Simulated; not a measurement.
A run on WO$_{3}$ that went wrong

Intended: WO$_{3}$, PBE, plane waves and PAW. The input:

```yaml
crystal:
  lattice:
    - [5.3031, 0.0, 0.0]
    - [0.0, 5.3031, 0.0]
    - [0.0, 0.0, 3.9348]
  atoms:
    - { symbol: W, position: [0.5, 0.0, 0.9336] }
    - { symbol: W, position: [0.0, 0.5, 0.0664] }
    - { symbol: O, position: [0.25, 0.75, 0.0] }
    - { symbol: O, position: [0.75, 0.75, 0.0] }
    - { symbol: O, position: [0.75, 0.25, 0.0] }
    - { symbol: O, position: [0.25, 0.25, 0.0] }
    - { symbol: O, position: [0.5, 0.0, 0.494] }
    - { symbol: O, position: [0.0, 0.5, 0.506] }
basis:
  ecutwfc: 420
kpoints:
  mp_grid: { grid: [6, 6, 8] }
hamiltonian:
  xc: pbe
  hubbard: { sites: [{ species: O, l: f, u_eff: 4.0 }] }
scf:
  occupations: { method: gaussian, width: 0.02 }
output:
  forces: true
  stress: true
  eigenvalues: true
```

Command:

```bash
dft run input.yaml --threads 2 --pin off --max-ram 5120MiB --backend cpu --events-out ev --progress --plain --runs-dir out
```

From the log:

```text
Error: inconsistent input (hamiltonian.hubbard.sites[].l, hamiltonian.hubbard.sites[].shell): the file of O doesn't list 4f, and it can't be added: PBE doesn't bind the shell 4f of the free atom, whose level lies at +1.15 eV. Type an atom or ion with it (hamiltonian.pseudopotentials.projection_atoms), take another file or name another shell
```

Task: Which fault does the input hold?
A. No spin polarisation on a magnet
B. A smearing wider than the gap allows
C. A Hubbard U on a shell that the atom lacks
D. One k-point for a metal
E. An atom left out of the cell, with fixed occupations

Result: C. The term needs an orbital to project on. The cure is the entry removed.

Mended input, as a difference:

```diff
 hamiltonian:
-  hubbard: { sites: [{ species: O, l: f, u_eff: 4.0 }] }
```

The mended run converges, with a largest force of 1.060 eV/Å, a gap on the mesh of 0.65 eV.

Time of the mended run: 16 s on 2 threads of Intel(R) Xeon(R) Processor @ 2.50GHz (Skylake/Cascade Lake), on a shared host, peak memory 0.49 GiB.

This form isn't the usual stable structure of the compound.